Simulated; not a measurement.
A plane-wave DFT run (scalar-relativistic PAW potentials unless the input names others): input and command.

```yaml
crystal:
  lattice:
    - [3.20150604, 0.0, 0.0]
    - [0.0, 3.20150604, 0.0]
    - [0.0, 0.0, 3.20150604]
  atoms:
    - { symbol: Zn, position: [0.5, 0.5, 0.5] }
    - { symbol: Au, position: [0.0, 0.0, 0.0] }
basis:
  ecutwfc: 420
kpoints:
  mp_grid: { grid: [14, 14, 14] }
hamiltonian:
  xc: pbe
  hubbard: { sites: [{ species: Au, l: f, u_eff: 4.0 }] }
scf:
  occupations: { method: gaussian, width: 0.1 }
  max_iter: 75
output:
  forces: true
  eigenvalues: true
  stress: true
```

```bash
dft run input.yaml --threads 1 --pin off --max-ram 1331MiB --backend cpu --events-out ev --progress --plain --runs-dir out
```

Problem. What is wrong with this input?

Solution. The program refuses it, because of a U on a shell that isn't there (hamiltonian.hubbard: not typed → {"sites": [{"species": "Au", "l": "f", "u_eff": 4.0}]}). Without that key it is accepted.

Abridged log:
```
Error: inconsistent input (hamiltonian.hubbard.sites[].l, hamiltonian.hubbard.sites[].shell): hamiltonian.hubbard: the Au pseudopotential carries no l=3 pseudo-atomic shell — pick an l its table provides
```